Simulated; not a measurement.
**ScCuS2: the cell at several levels of theory**

One table from this session's results is given with a row withheld; the runs are named, their logs left out.

Code: an electronic-structure code. PAW datasets, plane waves, zero pressure. The values are computed, spin-unpolarised, and not measurements.

## The structure to begin with

Space group P3m1 (No. 156), trigonal; conventional cell a = 3.733 Å, c = 6.098 Å, 18.40 Å³ an atom. Near Sc stand 6 S at 2.55–2.65 Å; near Cu stand 4 S at 2.22–2.36 Å; near S stand 1 Cu at 2.22 Å and 3 Sc at 2.55 Å; near S stand 3 Cu at 2.36 Å and 3 Sc at 2.65 Å.

Structure file:

Space group P3m1 (No. 156). a = 3.733 Å, b = 3.733 Å, c = 6.098 Å, α = 90.00°, β = 90.00°, γ = 120.00°
| atom | site | symmetry | x | y | z |
| --- | --- | --- | --- | --- | --- |
| Sc | 1a | 3m. | 0.0000 | 0.0000 | 0.0000 |
| Cu | 1b | 3m. | 0.3333 | 0.6667 | 0.4126 |
| S | 1b | 3m. | 0.3333 | 0.6667 | 0.7760 |
| S | 1c | 3m. | 0.6667 | 0.3333 | 0.2542 |

Set-up of the first run:

The input, input.yaml:

```yaml
crystal:
  lattice:
    - [3.7333, 0.0, 0.0]
    - [-1.86665, 3.2331326399, 0.0]
    - [0.0, 0.0, 6.098]
  atoms:
    - { symbol: Sc, position: [0.0, 0.0, 0.0] }
    - { symbol: Cu, position: [0.3333333333, 0.6666666667, 0.4126] }
    - { symbol: S, position: [0.3333333333, 0.6666666667, 0.776] }
    - { symbol: S, position: [0.6666666667, 0.3333333333, 0.2542] }
kpoints:
  mp_grid: { grid: [12, 12, 4] }
hamiltonian:
  xc: pbe
scf:
  occupations: { method: fermi_dirac, width: 0.02 }
relax:
  f_tol: 0.005
  cell: {}
```

Run with:

```bash
dft run input.yaml --threads 2 --pin off --max-ram 2211MiB --backend cpu --events-out ev --progress --plain --runs-dir out
```

Among the steps run: Relaxing with PBE; r2SCAN: cell and atoms; PBEsol: cell and atoms; Relaxation with LDA; HSE06: cell and atoms.

One of the session's tables, all rows but one given; the rest of the session is left out.

| level | a (Å) | c (Å) | volume (Å³/atom) |
| --- | --- | --- | --- |
| PBE | 3.754 | 6.017 | 18.356 |
| r2SCAN | ? | ? | ? |
| PBEsol | 3.699 | 5.908 | 17.507 |
| LDA | 3.662 | 5.841 | 16.957 |
| HSE06 | 3.742 | 6.073 | 18.415 |

**Question.** Estimate the row for r2SCAN.

**Answer.** a (Å): 3.734; c (Å): 5.998; volume (Å³/atom): 18.105. In the column «a (Å)» it lies between PBEsol (3.699) and HSE06 (3.742).

**Reading.** The first relaxation changed the volume by -0.2 % from the start. LDA gives the smallest cell and HSE06 the largest; they differ by 8.6 % in volume, a mean of 2.8 % in length. LDA's volume lies 7.6 % below PBE's. The meshes differ: PBE 12×12×4, r2SCAN 12×12×4, PBEsol 12×12×4, LDA 12×12×4, HSE06 6×6×4.

Wall times with 4 atoms in the input: PBEsol relaxation, 20 s; PBE relaxation, 21 s; LDA relaxation, 24 s; r2SCAN relaxation, 40 s; HSE06 relaxation, 4.8 min. They ran on 2 threads (processor not recorded). This isn't a like-for-like benchmark. The program was a development build.
